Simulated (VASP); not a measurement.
# Mg3Sb2: relaxation of cell and atoms with PBE

Crystal: Mg3Sb2.

```xyz
5
Lattice="4.5820 0.0000 0.0000 -2.2910 3.9681 0.0000 0.0000 0.0000 7.2440" Properties=species:S:1:pos:R:3 pbc="T T T"
Sb    2.2910    1.3227    5.5417
Sb    0.0000    2.6454    1.7023
Mg    0.0000    0.0000    0.0000
Mg    2.2910    1.3227    2.6803
Mg    0.0000    2.6454    4.5637
```

| Quantity | Value |
| --- | --- |
| Program | VASP 6.6.1 |
| Task | relaxation of cell and atoms |
| Functional | PBE |
| Potentials or basis | VASP PAW PBE potentials, release 64 (Sb, Mg) |
| Cutoff | 580 eV |
| k mesh | 7 × 7 × 4 |
| Occupations | fermi-dirac, width 0.05 eV |
| Spin | no spin polarisation |
| Further INCAR settings | ALGO = Fast; EDIFF = 1e-06; IBRION = 2; EDIFFG = -0.02; NSW = 40; ISIF = 3 |

```yaml
Relaxed_volume: 26.61 Å³/atom
Relaxed_cell: a = 4.594 Å, b = 4.594 Å, c = 7.279 Å, α = 90.00°, β = 90.00°, γ = 120.00°
Space_group_after_relaxing_to_0.05_Å: P-3m1 (No. 164)
Energy_gained_by_relaxing: 7.9 meV/atom
Ionic_steps: 6
Pressure_after_relaxing: 0.0 GPa
Largest_force_after_relaxing: 0.012 eV/Å
Band_gap_on_the_k_mesh: 0.20 eV, indirect (least direct gap 1.01 eV)
```

Forces on the atoms (eV/Å):
```
Sb   0.000  0.000 -0.006
Sb   0.000  0.000  0.006
Mg   0.000  0.000  0.000
Mg   0.000  0.000  0.012
Mg   0.000  0.000 -0.012
```

Stress tensor (GPa, compression positive):
```
 0.08  0.00  0.00
 0.00  0.08  0.00
 0.00  0.00 -0.11
```

The path:
| step | energy change (eV) | largest force (eV/Å) | pressure (GPa) | volume (Å³) |
| --- | --- | --- | --- | --- |
| 1 | 0.0000 | 0.4975 | 0.95 | 131.71 |
| 2 | -0.0266 | 0.2452 | -0.25 | 134.71 |
| 3 | -0.0275 | 0.1935 | -0.50 | 135.41 |
| 4 | -0.0349 | 0.1251 | -0.25 | 134.31 |
| 5 | -0.0384 | 0.0296 | 0.14 | 132.81 |
| 6 | -0.0396 | 0.0121 | 0.01 | 133.05 |

Final structure:
```
Sb Mg
1.0
     4.59425    0.00000    0.00000
    -2.29712    3.97874    0.00000
     0.00000    0.00000    7.27865
Sb Mg
2 3
Direct
  0.66667 0.33333 0.77470
  0.33333 0.66667 0.22530
  0.00000 0.00000 0.00000
  0.66667 0.33333 0.36762
  0.33333 0.66667 0.63238
```

Levels at points of the mesh, in eV from the valence-band top:
```tsv
k point	band 4	band 5	band 6	band 7	band 8	band 9	band 10	band 11	band 12
(0.00, 0.00, 0.00)	-1.08	-1.08	-0.39	-0.39	0.00	1.01	1.19	3.04	3.04
(0.00, 0.00, 0.50)	-2.99	-0.76	-0.76	-0.72	-0.72	1.74	1.80	2.69	2.69
```

It took 120 s on 1 thread of Intel(R) Xeon(R) Platinum 8488C (Sapphire Rapids), with other jobs on the host, peak memory 0.3 GiB.

Caveat: spin-orbit coupling is left out, which moves the levels of the heavy elements; an odd mesh through Γ misses points on the zone boundary, where band edges often lie. Zero-point motion and thermal expansion aren't in these numbers.
